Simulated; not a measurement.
A run of the program is set up as follows.

File input.yaml:

```yaml
crystal:
  lattice:
    - [4.3113997005, 0.0, 0.0]
    - [-2.1556998503, 3.7337816665, 0.0]
    - [0.0, 0.0, 7.08878558]
  atoms:
    - { symbol: In, position: [0.3333333333, 0.6666666667, 0.00058814] }
    - { symbol: In, position: [0.6666666667, 0.3333333333, 0.50058814] }
    - { symbol: As, position: [0.3333333333, 0.6666666667, 0.37491186] }
    - { symbol: As, position: [0.6666666667, 0.3333333333, 0.87491186] }
hamiltonian:
  xc: { exchange: rpw86, correlation: pbe }
  pseudopotentials: { kind: paw }
kpoints:
  mp_grid: { grid: [7, 7, 4] }
  band_path:
    path:
      - [[0.0, 0.0, 0.0], [0.5, 0.0, 0.0], [0.3333333333, 0.3333333333, 0.0], [0.0, 0.0, 0.0], [0.0, 0.0, 0.5], [0.5, 0.0, 0.5], [0.3333333333, 0.3333333333, 0.5], [0.0, 0.0, 0.5]]
      - [[0.5, 0.0, 0.5], [0.5, 0.0, 0.0]]
      - [[0.3333333333, 0.3333333333, 0.0], [0.3333333333, 0.3333333333, 0.5]]
    npoints: 14
scf:
  occupations: { method: fermi_dirac, width: 0.05 }
  n_extra_bands: 10
output:
  forces: true
  stress: true
  eigenvalues: true
  fatbands: true
  write_density: true
  write_potential: true
  elf: true
  volumetric_format: npy
```

Potentials or basis: built-in PAW.

The run is started by

```sh
$ dft run input.yaml --threads 2 --pin off --max-ram 5120MiB --backend cpu --events-out ev --progress --plain --runs-dir out
```

Task: What does it give for the largest force?

Result: 0.020 eV/Å.

Task: Estimate the band gap on the k mesh.

Result: None (metal or under the smearing width).

Task: What does it give for the pressure?

Result: 4.5 GPa.

Levels at the corners of the path, in eV from the Fermi level:
| point | band 25 | band 26 | band 27 | band 28 | band 29 | band 30 | band 31 | band 32 |
| --- | --- | --- | --- | --- | --- | --- | --- | --- |
| Γ | -1.02 | -0.52 | -0.12 | -0.02 | -0.02 | 0.59 | 3.70 | 3.70 |
| M | -3.37 | -2.26 | -1.90 | -1.01 | 1.57 | 1.94 | 3.56 | 4.60 |
| K | -3.71 | -2.47 | -2.47 | -2.26 | 2.52 | 3.93 | 3.93 | 5.77 |
| Γ | -1.02 | -0.52 | -0.12 | -0.02 | -0.02 | 0.59 | 3.70 | 3.70 |
| A | -0.58 | -0.58 | -0.58 | -0.58 | 1.11 | 1.11 | 4.35 | 4.35 |
| L | -1.83 | -1.83 | -1.72 | -1.72 | 1.30 | 1.30 | 3.12 | 3.12 |
| H | -3.11 | -3.11 | -1.45 | -1.45 | 2.04 | 2.04 | 4.52 | 4.52 |
| A | -0.58 | -0.58 | -0.58 | -0.58 | 1.11 | 1.11 | 4.35 | 4.35 |
| L | -1.83 | -1.83 | -1.72 | -1.72 | 1.30 | 1.30 | 3.12 | 3.12 |
| M | -3.37 | -2.26 | -1.90 | -1.01 | 1.57 | 1.94 | 3.56 | 4.60 |
| K | -3.71 | -2.47 | -2.47 | -2.26 | 2.52 | 3.93 | 3.93 | 5.77 |
| H | -3.11 | -3.11 | -1.45 | -1.45 | 2.04 | 2.04 | 4.52 | 4.52 |

Caveat: spin-orbit coupling is left out, which moves the levels of the heavy elements; the PAW data sets come from PBE, with cores solved anew for the run's functional, which leaves a small shift of forces and pressure; this crystal is a semiconductor, whose small gap the functional closes, so the metal is an error of the method.

Timing: the rPW86-PBE band structure behind this (4 atoms in its input) needed 45 s on 2 threads of Intel Xeon at 2.5 GHz (Skylake/Cascade Lake), with a peak memory of 0.59 GiB. The host was shared, so the time is rough. The program was a development build.
